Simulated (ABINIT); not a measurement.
# HgSe (F-43m) in ABINIT: a series of runs, part 2 of 3

ABINIT 10.8.3 (patched build).

## Step 3: Band structure, WC

run.abi reads:

```
# Datasets: ground state, then fixed potential
ndtset 2

# Pseudopotentials
pp_dirpath "./"
pseudos "Hg.GGA_PBE-JTH.xml, Se.GGA_PBE-JTH.xml"

# Structure
acell 3*1.0
rprim
     0.0000000000     5.7428776927     5.7428776927
     5.7428776927     0.0000000000     5.7428776927
     5.7428776927     5.7428776927     0.0000000000
ntypat 2
znucl 80 34
natom 2
typat 1 2
xred
     0.0000000000     0.0000000000     0.0000000000
     0.7500000000     0.7500000000     0.7500000000

# Plane-wave basis
ecut 20.0
pawecutdg 40.0

# Exchange and correlation
ixc 23

# Bands and occupations
occopt 3
tsmear 0.05 eV

# SCF cycle
nstep 100

# Output
iomode 3
prtwf 0
prteig 0
prtebands 0
prtden1 1

# Dataset 1
kptopt1 1
ngkpt1 8 8 8
nshiftk1 1
shiftk1 0.0 0.0 0.0
nband1 13
tolvrs1 1.0e-9

# Dataset 2: bands along G-X-W-K-G-L-U-W-L-K
iscf2 -2
getden2 1
nband2 17
nbdbuf2 2
tolwfr2 1.0e-12
kptopt2 -9
ndivsm2 8
prteig2 1
prtvol2 -3
kptbounds2
     0.0000000000     0.0000000000     0.0000000000
     0.5000000000     0.0000000000     0.5000000000
     0.5000000000     0.2500000000     0.7500000000
     0.3750000000     0.3750000000     0.7500000000
     0.0000000000     0.0000000000     0.0000000000
     0.5000000000     0.5000000000     0.5000000000
     0.6250000000     0.2500000000     0.6250000000
     0.5000000000     0.2500000000     0.7500000000
     0.5000000000     0.5000000000     0.5000000000
     0.3750000000     0.3750000000     0.7500000000
```

Potentials or basis: JTH PAW PBE v2.0.

Command:

```
$ abinit run.abi > log 2>&1
```

run.abo:

```text
.Version 10.8.3 of ABINIT
 DATASET    1 : space group F-4 3 m (#216); Bravais cF (face-center cubic)
================================================================================
 Values of the parameters that define the memory need for DATASET  1.
     intxc =       0    ionmov =       0      iscf =      17    lmnmax =      18
     lnmax =       6     mgfft =      36  mpssoang =       3    mqgrid =    3001
     natom =       2  nloc_mem =       2    nspden =       1   nspinor =       1
    nsppol =       1      nsym =      24    n1xccc =       1    ntypat =       2
    occopt =       3   xclevel =       2
       mpw =        1634          nfft =       46656          nkpt =          29
 PAW method is used; the additional fine FFT grid is defined by:
   mgfftf=        48    nfftf =    110592
================================================================================
================================================================================

 DATASET    2 : space group F-4 3 m (#216); Bravais cF (face-center cubic)
================================================================================
 Values of the parameters that define the memory need for DATASET  2.
     intxc =       0    ionmov =       0      iscf =      -2    lmnmax =      18
     lnmax =       6     mgfft =      36  mpssoang =       3    mqgrid =    3001
     natom =       2  nloc_mem =       2    nspden =       1   nspinor =       1
    nsppol =       1      nsym =      24    n1xccc =       1    ntypat =       2
    occopt =       3   xclevel =       2
       mpw =        1639          nfft =       46656          nkpt =         139
 PAW method is used; the additional fine FFT grid is defined by:
   mgfftf=        48    nfftf =    110592
================================================================================
================================================================================

--------------------------------------------------------------------------------
------------- Echo of variables that govern the present computation ------------
--------------------------------------------------------------------------------
 -outvars: echo values of preprocessed input variables --------
            acell      1.0000000000E+00  1.0000000000E+00  1.0000000000E+00 Bohr
              amu      2.00590000E+02  7.89600000E+01
[... 1339 lines left out ...]
    1      0.00000000000000     0.00000000000000     0.00000000000000
    2      4.55849999687752     4.55849999687752     4.55849999687752
 length scales=  1.000000000000  1.000000000000  1.000000000000 bohr
              =  0.529177210544  0.529177210544  0.529177210544 angstroms
 Eigenvalues (hartree) for nkpt= 139  k points:
 kpt#   1, nband= 17, wtk=  1.00000, kpt=  0.0000  0.0000  0.0000 (reduced coord)
  -0.45326   -0.22010   -0.22010   -0.22010   -0.19249   -0.19249    0.00495    0.04369
   0.04369    0.04369    0.24315    0.24315    0.24315    0.35072    0.46224    0.46224
   0.47812
 kpt#   2, nband= 17, wtk=  1.00000, kpt=  0.0217  0.0000  0.0217 (reduced coord)
  -0.45315   -0.22011   -0.22003   -0.22003   -0.19252   -0.19247    0.00300    0.04316
   0.04316    0.04575    0.24163    0.24378    0.24378    0.35287    0.45307    0.46229
   0.47873
 kpt#   3, nband= 17, wtk=  1.00000, kpt=  0.0435  0.0000  0.0435 (reduced coord)
  -0.45284   -0.22013   -0.21983   -0.21983   -0.19261   -0.19241   -0.00197    0.04161
   0.04161    0.05103    0.23740    0.24566    0.24566    0.35896    0.43827    0.46244
   0.48057
 kpt#   4, nband= 17, wtk=  1.00000, kpt=  0.0652  0.0000  0.0652 (reduced coord)
  -0.45233   -0.22017   -0.21949   -0.21949   -0.19276   -0.19231   -0.00853    0.03912
   0.03912    0.05810    0.23126    0.24872    0.24872    0.36814    0.42302    0.46269
   0.48363
 kpt#   5, nband= 17, wtk=  1.00000, kpt=  0.0870  0.0000  0.0870 (reduced coord)
[... 525 lines left out ...]
  -0.01857    0.14663    0.21866    0.31006    0.32645    0.36538    0.45678    0.52413
   0.56438
 kpt# 137, nband= 17, wtk=  1.00000, kpt=  0.3929  0.3929  0.7143 (reduced coord)
  -0.43055   -0.21179   -0.20581   -0.19728   -0.19080   -0.17477   -0.15035   -0.06379
  -0.02149    0.14804    0.21452    0.31752    0.33330    0.35749    0.45827    0.53482
   0.57575
 kpt# 138, nband= 17, wtk=  1.00000, kpt=  0.3839  0.3839  0.7321 (reduced coord)
  -0.43023   -0.21177   -0.20514   -0.19785   -0.19062   -0.17372   -0.15094   -0.06477
  -0.02411    0.14862    0.21004    0.32569    0.33950    0.35119    0.46112    0.54069
   0.58007
 kpt# 139, nband= 17, wtk=  1.00000, kpt=  0.3750  0.3750  0.7500 (reduced coord)
  -0.43002   -0.21184   -0.20463   -0.19846   -0.19039   -0.17311   -0.15127   -0.06436
  -0.02637    0.14865    0.20520    0.33118    0.34482    0.34944    0.46538    0.54133
   0.57298

== END DATASET(S) ==============================================================
================================================================================

 -outvars: echo values of variables after computation  --------
            acell      1.0000000000E+00  1.0000000000E+00  1.0000000000E+00 Bohr
           etotal1    -5.1869076863E+01
            fcart1     3.6630226050E-31 -2.7472669537E-31 -7.3260452099E-31
                      -3.6630226050E-31  2.7472669537E-31  7.3260452099E-31
            rprim      0.0000000000E+00  5.7428776927E+00  5.7428776927E+00
                       5.7428776927E+00  0.0000000000E+00  5.7428776927E+00
                       5.7428776927E+00  5.7428776927E+00  0.0000000000E+00
           strten1    -6.3141777721E-05 -6.3141777721E-05 -6.3141777721E-05
                       0.0000000000E+00  0.0000000000E+00  0.0000000000E+00
           xangst      0.0000000000E+00  0.0000000000E+00  0.0000000000E+00
                       4.5584999969E+00  4.5584999969E+00  4.5584999969E+00
             xred      0.0000000000E+00  0.0000000000E+00  0.0000000000E+00
                       7.5000000000E-01  7.5000000000E-01  7.5000000000E-01
 Calculation completed.
```

Hardware: 1 thread of Arm Neoverse V2, shared host.

Results:

| Property | Result |
| --- | --- |
| Free energy | -1411.4295 eV |
| Pressure | 1.9 GPa |
| Band gap on the k mesh | none (metal or under the smearing width) |
| Valence electrons inside the program's atomic spheres | Hg 9.98; Se 3.90 |

Levels at the corners of the path, in eV from the Fermi level:
```tsv
point	band 7	band 8	band 9	band 10	band 11	band 12
Γ	-1.11	-0.05	-0.05	-0.05	5.37	5.37
X	-5.19	-2.39	-2.39	2.66	2.80	8.27
W	-5.40	-2.85	-2.51	3.54	4.97	5.94
K	-5.36	-2.99	-1.96	2.80	4.34	7.77
Γ	-1.11	-0.05	-0.05	-0.05	5.37	5.37
L	-5.64	-1.04	-1.04	0.96	6.14	6.14
U	-5.36	-2.99	-1.96	2.80	4.34	7.77
W	-5.40	-2.85	-2.51	3.54	4.97	5.94
L	-5.64	-1.04	-1.04	0.96	6.14	6.14
K	-5.36	-2.99	-1.96	2.80	4.34	7.77
```

Caveat: the PAW data sets were made with another functional, which shifts forces and pressure a little; spin-orbit coupling is left out, which moves the levels of the heavy elements.

## Step 4: Equation of state, LDA

run.abi reads:

```
ndtset 7
getwfk -1
scalecart1 3*0.9795861087
scalecart2 3*0.9864848297
scalecart3 3*0.9932883884
scalecart4 3*1.0000000000
scalecart5 3*1.0066227096
scalecart6 3*1.0131594038
scalecart7 3*1.0196128224

pp_dirpath "./"
pseudos "Hg.LDA_PW-JTH.xml, Se.LDA_PW-JTH.xml"

acell 4.2977950161 4.2977950161 4.2977950161 Angstrom
rprim
     0.0000000000     0.7071067812     0.7071067812
     0.7071067812     0.0000000000     0.7071067812
     0.7071067812     0.7071067812     0.0000000000
ntypat 2
znucl 80 34
natom 2
typat 1 2
xred
     0.0000000000     0.0000000000     0.0000000000
     0.7500000000     0.7500000000     0.7500000000

ecut 15.0
pawecutdg 30.0

kptopt 1
ngkpt 8 8 8
nshiftk 1
shiftk 0.0 0.0 0.0

ixc 7

nband 13
occopt 3
tsmear 0.05 eV

nstep 100
tolvrs 1.0e-9

iomode 3
prtwf 1
prtden 0
prteig 0
prtebands 0
enunit 1
```

Potentials or basis: JTH PAW LDA v2.0.

Command:

```
$ abinit run.abi > log 2>&1
```

Results (log left out):

```
Equilibrium volume                      : 27.98 Å³/atom
Bulk modulus                            : 58 GPa
Pressure derivative of the bulk modulus : 4.8
```

Energy against volume, from the lowest point:
| volume (Å³/atom) | energy (meV/atom) |
| --- | --- |
| 26.383 | 18.38 |
| 26.944 | 7.38 |
| 27.505 | 1.43 |
| 28.067 | 0.00 |
| 28.628 | 2.55 |
| 29.189 | 8.66 |
| 29.751 | 17.94 |

Caveat: the cutoff is too short for stress, so the log's stress isn't used; pressures at fixed basis lie under the slope of the energies.

[end of part 2 of 3]
